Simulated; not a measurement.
# LiNbGeO₅: 93Nb nuclear quadrupole resonance

Cell: a computed structure from the Materials Project (it need not be an observed phase), atoms as given.

Space group Pnma (No. 62); a = 7.8218, b = 6.7390, c = 7.5240 Å.

```
site  Wyckoff  site symmetry       x       y       z
  Li       4a             -1  0.0000  0.0000  0.0000
  Nb       4c            .m.  0.1626  0.2500  0.7268
  Ge       4c            .m.  0.1309  0.7500  0.6343
 O13       8d              1  0.1243  0.9591  0.7702
 O14       4c            .m.  0.8868  0.2500  0.8394
 O20       4c            .m.  0.5553  0.2500  0.0029
 O21       4c            .m.  0.6848  0.2500  0.4978
```

One atom of each set is listed.

Level of theory: DFT, r2SCAN, plane waves and PAW, scalar-relativistic, 500 eV cutoff, Γ-centred 3×4×3 k-points, Fermi–Dirac smearing 0.02 eV.

93Nb: I = 9/2, Q = -320.0 mb (year-2017 value). Static lattice, zero field.

Task: Predict the zero-field 93Nb lines of each site.

Result: For I = 9/2 and η = 0 the lines are |C_Q|/24 times 1, 2, 3 and 4; η shifts the lowest up most. At large η the states mix, and weaker lines appear at sums of the main ones; lines under 5 % of the strongest are left out.

```csv
site,atoms,V_zz (10²¹ V/m²),C_Q (MHz),η,line frequencies (MHz)
Nb,4,3.90,-30.2,0.32,"2.09, 2.34, 3.69, 4.43, 4.98"
```

The largest force is 0.8 eV/Å, so the atoms aren't at the calculated equilibrium and relaxing them would move these values. Without spin–orbit coupling (the program notes it for Nb) the gradients can shift by some per cent, and by up to a factor of two, as the program warns.

Hardware: 1 thread of Intel Xeon 6975P-C (Granite Rapids) (x86_64; 48 cores open to the job, memory cap 2.5 GiB, no GPU), a shared host with a load of 0.6 a core. Wall time 78 s, CPU time 78 s, peak memory 1.9 GiB.
